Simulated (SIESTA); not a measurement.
# BiTeBr under changes of volume

One of the cells (36.500 Å³/atom); the others are scaled copies at fixed shape and fractional positions:

```
Bi Te Br
1.0
     4.30963    0.00000    0.00000
    -2.15481    3.73224    0.00000
     0.00000    0.00000    6.80777
Bi Te Br
1 1 1
Cartesian
  0.0000 0.0000 0.0419
  0.0000 2.4882 1.7764
  2.1548 1.2441 4.9896
```

The cell is a database's computed one.

```yaml
Program: SIESTA 5.4.2
Functional: LDA
Potentials_or_basis: PseudoDojo 0.4 standard (LDA files)
Basis: DZP (energy shift 0.003 Ry; two zetas on semicore shells)
Grid_cutoff: 500 Ry
Energy_shift: 0.003 Ry
k_mesh: 7 × 7 × 4
Occupations: fermi-dirac, width 0.05 eV
Spin: no spin polarisation
```

```tsv
volume (Å³/atom)	energy over the lowest point (meV/atom)	pressure (GPa)	gap on the mesh (eV)	largest force (eV/Å)
34.310	3.47	1.3	1.23	0.791
35.040	0.00	0.3	1.23	0.583
35.770	1.00	-0.7	1.22	0.390
36.500	5.99	-1.5	1.21	0.278
37.230	?	?	?	?
37.960	26.30	-2.9	1.19	0.252
38.690	40.91	-3.5	1.18	0.334
```

**Question.** What does the run at 37.230 Å³/atom give?

**Answer.** Energy over the lowest point 14.56 meV/atom; pressure -2.2 GPa; gap on the mesh 1.20 eV; largest force 0.207 eV/Å.

Worked out: A Birch-Murnaghan fit of order 3 (a polynomial in V^(-2/3)) to the other rows has its minimum at 35.23 Å³/atom with B0 = V·E''(V) = 46 GPa and B' = 4.4 at fixed shape and positions, which overstates the stiffness. It gives 14.55 meV/atom at 37.230 Å³/atom, against the run's 14.56, and -dE/dV = -2.2 GPa, against -2.2. A straight line through the other rows of the gap, of slope -0.446 eV per unit of ln V (its deformation potential), gives 1.20 eV, against the run's 1.20.

Energies are extrapolated to zero smearing.

Caveats: spin-orbit coupling is left out, which as a rule narrows the gap of such compounds by several tenths of an eV; an odd mesh through Γ misses points on the zone boundary, where band edges often lie; the basis of atomic orbitals isn't converged, which shifts pressures, moduli and gaps.

Run times: 7 timed runs behind this (LDA single point; inputs of 3 atoms) took 48 to 51 s of wall time each (median 49 s), on one thread of Intel Xeon Platinum 8259CL (Skylake/Cascade Lake). Launch command of the longest: `siesta < BiTeBr.fdf > BiTeBr.out 2>&1`. The hosts were shared with other jobs.
